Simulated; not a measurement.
# NaCuO2, one cell by several methods

```yaml
crystal:
  lattice:
    - [3.17398, -1.36817, 0.00000]
    - [3.17398, 1.36817, 0.00000]
    - [-3.06662, 0.00000, 5.21663]
  atoms:
    - { symbol: Na, position: [0.00000, 0.00000, 0.50000] }
    - { symbol: Cu, position: [0.00000, 0.00000, 0.00000] }
    - { symbol: O, position: [0.56904, 0.56904, 0.22804] }
    - { symbol: O, position: [0.43096, 0.43096, 0.77196] }
```

Atom numbers follow the list: Na1, Cu2, O3, O4.

Structure from Materials Project entry mp-4541 (possibly hypothetical), not relaxed further.

All numbers are computed: DFT, r2SCAN, PAW with the program's default frozen-core files, scalar-relativistic; DFT, r2SCAN, all-electron LAPW, scalar-relativistic.

For PAW: a Γ-centred 10×10×5 k mesh, Fermi–Dirac smearing of 0.02 eV, cutoff 500 eV, no spin polarisation; the PAW files were made with PBE, and the program remakes their frozen cores for this functional. LAPW targets a basis error of 1 meV/atom. The runs share mesh, smearing and spin set-up. Plane-wave (PAW) pressures include the program's estimate of the Pulay term.

Stress and pressure are positive in compression.

Levels count from the top of the valence band.

PAW results:

| quantity | PAW |
| --- | --- |
| pressure (GPa) | -0.21 |
| stress xx (GPa) | 0.58 |
| stress yy (GPa) | -1.00 |
| stress zz (GPa) | -0.21 |
| force on O3, z (eV/Å) | -0.109 |
| band gap (eV) | 0.836 |
| highest filled level at M2 (eV) | -0.451 |
| lowest empty level at M2 (eV) | 2.179 |
| highest filled level at C2 (eV) | -0.677 |
| lowest empty level at C2 (eV) | 1.287 |
| highest filled level at Y2 (eV) | -0.344 |
| lowest empty level at Y2 (eV) | 2.244 |

(1) What does LAPW (all electrons) give for the same quantities?

Answers

(1) 
```json
{"quantity": "pressure (GPa)", "LAPW": "-0.11"}
{"quantity": "stress xx (GPa)", "LAPW": "0.54"}
{"quantity": "stress yy (GPa)", "LAPW": "-0.83"}
{"quantity": "stress zz (GPa)", "LAPW": "-0.03"}
{"quantity": "force on O3, z (eV/Å)", "LAPW": "-0.091"}
{"quantity": "band gap (eV)", "LAPW": "0.855"}
{"quantity": "highest filled level at M2 (eV)", "LAPW": "-0.459"}
{"quantity": "lowest empty level at M2 (eV)", "LAPW": "2.193"}
{"quantity": "highest filled level at C2 (eV)", "LAPW": "-0.685"}
{"quantity": "lowest empty level at C2 (eV)", "LAPW": "1.306"}
{"quantity": "highest filled level at Y2 (eV)", "LAPW": "-0.349"}
{"quantity": "lowest empty level at Y2 (eV)", "LAPW": "2.259"}
```

Run times: of two timed runs behind this (inputs of 4 atoms), the shorter took 41 s of wall time and the longer 1.9 min, on one thread (processor not recorded). Launch command: `dft run input.yaml --threads 1 --pin off --max-ram 3072MiB --backend cpu --events-out ev --progress --plain --runs-dir out`. The program was a development build.
